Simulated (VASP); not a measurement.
The system is AlBiO3.

```
Bi Al O
1.0
     2.70757    1.56321    4.47627
    -2.70757    1.56321    4.47627
     0.00000   -3.12643    4.47627
Bi Al O
2 2 6
Direct
  0.50558 0.50558 0.50558
  0.00558 0.00558 0.00558
  0.77861 0.77861 0.77861
  0.27861 0.27861 0.27861
  0.08438 0.98505 0.54988
  0.58438 0.04988 0.48505
  0.48505 0.58438 0.04988
  0.98505 0.54988 0.08438
  0.04988 0.48505 0.58438
  0.54988 0.08438 0.98505
```

The cell comes from a database or a generator and needn't be the stable form of this composition.

```yaml
Program: VASP 6.6.1
Task: single point
Functional: PBE
Potentials_or_basis: VASP PAW PBE potentials, release 64 (Bi_d, Al, O)
Cutoff: 520 eV
k_mesh: 6 × 6 × 6
Occupations: fermi-dirac, width 0.05 eV
Spin: no spin polarisation
```

On this cell: pressure 0.6 GPa; largest force 0.059 eV/Å; band gap on the k mesh 2.91 eV, indirect (least direct gap 3.05 eV).

The same run follows on a disturbed copy (atoms moved at random, drawn with an rms of 0.05 Å):

```
Bi Al O
1.0
     2.70757    1.56321    4.47627
    -2.70757    1.56321    4.47627
     0.00000   -3.12643    4.47627
Bi Al O
2 2 6
Direct
  0.50284 0.50296 0.50865
  0.00023 0.00809 0.00796
  0.76928 0.79223 0.76935
  0.28089 0.26903 0.28326
  0.09238 0.97120 0.55589
  0.58633 0.05495 0.48145
  0.48539 0.58256 0.05604
  0.97492 0.54242 0.09344
  0.04496 0.48370 0.59468
  0.54729 0.07981 0.98319
```

Question: What changes?

Answer: The energy moves by +13.8 meV/atom; pressure 1.4 GPa; largest force 1.445 eV/Å; band gap on the k mesh 2.82 eV, indirect (least direct gap 3.02 eV).

Forces on the atoms (eV/Å):
```
Bi  -0.232  0.344  0.283
Bi   0.296 -0.009 -0.104
Al   1.050 -0.942  0.313
Al  -0.749  0.309 -0.153
O   -0.476  0.229  0.128
O   -0.101 -0.120 -0.483
O   -0.210  0.020 -0.474
O    0.337  0.068  0.557
O    0.195  0.253 -0.450
O   -0.112 -0.153  0.382
```

Stress tensor (GPa, compression positive):
```
 1.79 -0.38  0.03
-0.38  1.52 -0.66
 0.03 -0.66  0.83
```

Caveats: spin-orbit coupling is left out, which as a rule narrows the gap of such compounds by several tenths of an eV.

A k mesh can miss the band edges.

Cost: of two timed runs behind this (PBE single point; inputs of 10 atoms), the shorter took 1.7 min of wall time and the longer 6.5 min, on one MPI rank of Intel Xeon 6975P-C (Granite Rapids). Launch command: `mpirun -np 1 vasp_std > vasp.out`. The hosts were shared with other jobs.
